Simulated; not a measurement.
# YRh: further runs on the relaxed cell

The task here is to estimate one member of a computed series from the others.

Computed with an electronic-structure code (DFT PBEsol, scalar-relativistic, plane waves, PAW, unless a step's input says otherwise).

1 further run of the same task is left out (set aside as unsound or not needed).

### The system as given

It takes space group Pm-3m (No. 221, cubic). The conventional cell has a = 3.383 Å, b = 3.383 Å, c = 3.383 Å, α = 90.00°, β = 90.00°, γ = 90.00°. Around Y (site symmetry m-3m) lie 8 Rh at 2.93 Å. Rh (site symmetry m-3m) is surrounded by 8 Y at 2.93 Å.

Coordinates:

```
Y Rh
1.0
     3.38340    0.00000    0.00000
     0.00000    3.38340    0.00000
     0.00000    0.00000    3.38340
Y Rh
1 1
Cartesian
  1.6917 1.6917 1.6917
  0.0000 0.0000 0.0000
```

This cell was relaxed beforehand with the same method: volume 19.37 Å³/atom, gap on the mesh none (metal).

Set-up of the first run:

input.yaml

```yaml
crystal:
  lattice:
    - [3.383396125, 0.0, 0.0]
    - [0.0, 3.383396125, 0.0]
    - [0.0, 0.0, 3.383396125]
  atoms:
    - { symbol: "Y", position: [0.5, 0.5, 0.5] }
    - { symbol: Rh, position: [0.0, 0.0, 0.0] }
basis:
  ecutwfc: 420
kpoints:
  mp_grid: { grid: [12, 12, 12] }
  band_path:
    path:
      - [[0.0, 0.0, 0.0], [0.0, 0.5, 0.0], [0.5, 0.5, 0.0], [0.0, 0.0, 0.0], [0.5, 0.5, 0.5], [0.0, 0.5, 0.0]]
      - [[0.5, 0.5, 0.5], [0.5, 0.5, 0.0]]
    npoints: 14
hamiltonian:
  xc: pbesol
scf:
  occupations: { method: gaussian, width: 0.1 }
  n_extra_bands: 6
output:
  forces: true
  stress: true
  eigenvalues: true
  populations: true
  dos: { projected: true, de: 0.02, nscf_kmesh: { grid: [18, 18, 18] } }
  bader: true
  write_density: true
  write_potential: true
  elf: true
  volumetric_format: npy
```

Launch:

```bash
dft run input.yaml --threads 1 --pin off --max-ram 2560MiB --backend cpu --events-out ev --progress --plain --runs-dir out
```

Among the steps run: Bands, states and charges; Point at V/V0 = 0.97; Point at V/V0 = 1.03; Volume × 0.94; Point at V/V0 = 1.06.

One table of the session follows, with a row left open; its other results are not shown here.

It belongs to the step «Fit of the equation of state». 

| volume (Å³/atom) | energy above the lowest point (meV/atom) | pressure (GPa) |
| --- | --- | --- |
| 18.204 | 29.5 | 8.61 |
| 18.785 | ? | ? |
| 19.365 | 0.0 | 0.01 |
| 19.946 | 6.3 | -3.36 |
| 20.527 | 23.9 | -6.23 |

Q: Estimate the row for volume (Å³/atom) = 18.785 from the others.

Worked estimate for «energy above the lowest point (meV/atom)». A straight line through the neighbours (18.204, 29.5) and (19.365, 0.0) gives 29.5 + (0.0 − 29.5) × (18.785 − 18.204) / (19.365 − 18.204) = 14.7; a parabola fitted to 3 rows on both sides gives 7.7.

**Answer.** energy above the lowest point (meV/atom): 7.0; pressure (GPa): 3.96. In «energy above the lowest point (meV/atom)» the line misses by +7.7 and the parabola by +0.7.

Run times: 5 of the runs behind this (PBEsol single point; inputs of 2 atoms) took 2.9 to 17 s of wall time each (median 3.1 s), on one thread of Arm Neoverse V1. The hosts were shared, so the times are rough. The program was a development build.
